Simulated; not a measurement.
Calculated with an electronic-structure code: K2PdCl4, single run

Input:

```yaml
crystal:
  lattice:
    - [6.9857486, 0.0, 0.0]
    - [0.0, 6.9857486, 0.0]
    - [0.0, 0.0, 4.06263394]
  atoms:
    - { symbol: Pd, position: [0.0, 0.0, 0.0] }
    - { symbol: Cl, position: [0.23, 0.23, 0.0] }
    - { symbol: Cl, position: [0.77, 0.23, 0.0] }
    - { symbol: Cl, position: [0.77, 0.77, 0.0] }
    - { symbol: Cl, position: [0.23, 0.77, 0.0] }
    - { symbol: K, position: [0.5, 0.0, 0.5] }
    - { symbol: K, position: [0.0, 0.5, 0.5] }
  symmetry: { tolerance: 0.0003 }
kpoints:
  mp_grid: { grid: [3, 3, 5], shift: [0, 0, 0] }
magnetization:
  spin_polarized: false
scf:
  occupations: { method: tetrahedron }
  max_iter: 5
hamiltonian:
  pseudopotentials: { kind: paw }
  xc: r2scan
basis:
  ecutwfc: 500
output:
  forces: true
  stress: true
  eigenvalues: true
```

The command:

```bash
dft run input.yaml --threads 1 --pin off --max-ram 2560MiB --backend cpu --events-out ev --progress --plain --runs-dir out
```

Origin of the cell: a database entry, scaled a little.

Output (shortened):

```
SCF iter   1: F=—  HF=-14416.019310 eV  Δρ=5.58e-3  dr2=2.49e-2  dr2_τ=7.77e-2
SCF iter   2: F=—  HF=-14416.076633 eV  Δρ=2.85e-3  dr2=5.66e-3  dr2_τ=5.20e-4  defer=22
SCF iter   3: F=—  HF=-14416.077069 eV  Δρ=9.06e-4  dr2=1.58e-3  dr2_τ=1.36e-4
SCF iter   4: F=—  HF=-14416.076829 eV  Δρ=2.58e-4  dr2=1.71e-4  dr2_τ=1.37e-5
SCF iter   5: F=—  HF=-14416.076831 eV  Δρ=7.47e-5  dr2=9.39e-6  dr2_τ=2.33e-6
Error: did not converge after 5 iterations: dr2 = 9.39e-6 (threshold 1.00e-7), under the density mixer `msr1`, which `scf.mixing.algorithm: auto` chose by the deck's other keys (type `scf.mixing.algorithm: msr1` to keep it); […]
```

**Question.** What went wrong?

**Answer.** It holds too few SCF iterations: `scf.max_iter` typed as 5. The run did not converge.

Time: 8.8 s of wall time on 1 CPU thread(s) of a shared host, from the program's own first density.
